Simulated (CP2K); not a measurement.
**MoPt: band structure with r2SCAN**

Crystal: MoPt.

```
Pt Mo
1.0
     2.82147    0.00000    0.00000
    -1.41074    2.44347    0.00000
     0.00000    0.00000    4.52709
Pt Mo
1 1
Direct
  0.33333 0.66667 0.50000
  0.66667 0.33333 0.00000
```

The cell comes from a database or a generator and needn't be the stable form of this composition.

```
Program                                : CP2K 2026.2
Task                                   : band structure
Functional                             : r2SCAN
Potentials or basis                    : POTENTIAL_UZH Pt GTH-SCAN-q18, Mo GTH-SCAN-q14; TZVP-MOLOPT-SCAN-GTH basis
Density cutoff                         : 9184 eV
k mesh                                 : 11 × 11 × 6
Occupations                            : fermi-dirac, width 0.0259 eV
Spin                                   : no spin polarisation
SCF solver                             : diagonalisation with k points
Quickstep method                       : GPW
EPS_DEFAULT                            : 1.0E-9
EPS_SCF                                : 1.0E-6
MAX_SCF                                : 100
SCF_GUESS                              : ATOMIC
k points reduced by the point group    : yes
Mesh centred on Gamma                  : yes
CHOLESKY                               : OFF
EPS_EIGVAL                             : 1.0E-7
MIXING METHOD                          : BROYDEN_MIXING
MIXING ALPHA                           : 0.4
NBUFFER                                : 8
NGRIDS                                 : 5
Basis sets                             : Pt TZVP-MOLOPT-SCAN-GTH-q18, Mo TZVP-MOLOPT-SCAN-GTH-q14
Potentials                             : Pt GTH-SCAN-q18 of POTENTIAL_UZH, Mo GTH-SCAN-q14 of POTENTIAL_UZH
ADDED_MOS                              : [16]
Points a segment of the path (NPOINTS) : 6
Bands added on the path                : 6
REL_CUTOFF (Ry)                        : 60 Ry
MIXING BETA (1/bohr)                   : 1.5 1/bohr
CUTOFF of the grids                    : 675 Ry
```

```
Pressure               : -3.9 GPa
Band gap on the k mesh : none (metal or under the smearing width)
Mulliken charges       : Pt +0.03; Mo -0.03 e
```

Stress tensor (GPa, compression positive):
```
-4.51  0.00  0.00
 0.00 -4.51  0.00
 0.00  0.00 -2.69
```

Levels at the corners of the path, in eV from the Fermi level:
```
point  band 13  band 14  band 15  band 16  band 17  band 18  band 19  band 20
    Γ    -2.65    -2.53    -2.53    -0.78    -0.78     0.43     2.23     2.23
    M    -2.59    -2.22    -1.50    -0.44     2.46     2.89     3.98     5.93
    K    -4.36    -2.04    -0.79     0.54     1.45     1.49     4.21     6.44
    Γ    -2.65    -2.53    -2.53    -0.78    -0.78     0.43     2.23     2.23
    A    -4.07    -2.84    -2.84    -2.13     0.04     0.04     2.15     2.15
    L    -2.92    -0.78    -0.52     0.69     1.10     2.02     3.81     4.00
    H    -4.21    -1.76    -1.20    -0.68     0.19     2.23     6.80     7.58
    A    -4.07    -2.84    -2.84    -2.13     0.04     0.04     2.15     2.15
    L    -2.92    -0.78    -0.52     0.69     1.10     2.02     3.81     4.00
    M    -2.59    -2.22    -1.50    -0.44     2.46     2.89     3.98     5.93
    K    -4.36    -2.04    -0.79     0.54     1.45     1.49     4.21     6.44
    H    -4.21    -1.76    -1.20    -0.68     0.19     2.23     6.80     7.58
```

It took 4 min on 1 thread of Arm Neoverse V1, on a shared host, peak memory 0.4 GiB.

Caveat: Mulliken charges move with the basis; spin-orbit coupling is left out, which moves the levels of the heavy elements; the basis of atomic orbitals isn't converged, which shifts pressures, moduli and gaps.
